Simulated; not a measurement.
Th: what relativity and spin–orbit coupling change

```
Th
1.0
    -2.05500    2.05500    2.05500
     2.05500   -2.05500    2.05500
     2.05500    2.05500   -2.05500
Th
1
Direct
  0.00000 0.00000 0.00000
```

Conventional cell: a = 4.110 Å, b = 4.110 Å, c = 4.110 Å, α = 90.00°, β = 90.00°, γ = 90.00°. Th (atom 1) is surrounded by 8 Th at 3.56 Å.

The cell comes from COD entry 9008553, which wasn't checked; take it as a given geometry.

One fixed cell is solved with PBE by frozen-core PAW under different relativistic treatments. Pressure is positive in compression.

The runs use a Γ-centred 14×14×14 k mesh, Fermi–Dirac smearing of 0.03 eV, cutoff 420 eV, no spin polarisation.

| setting | P (GPa) | lowest level at Γ above −25 eV, from the valence-band top or, without a gap, the Fermi level (eV) |
| --- | --- | --- |
| scalar-relativistic | ? | ? |
| with spin–orbit coupling | -3.52 | -22.61 |

Task: Fill in "lowest level at Γ above −25 eV, from the valence-band top or, without a gap, the Fermi level (eV)" for the row "scalar-relativistic".

Result: -16.56.

Task: What belongs in the row "scalar-relativistic", column "P (GPa)"?

Result: -3.34.

Time and hardware: of two timed runs behind this, the shorter took 7.3 s of wall time and the longer 21 s, on one thread (processor not recorded). The program was a development build.
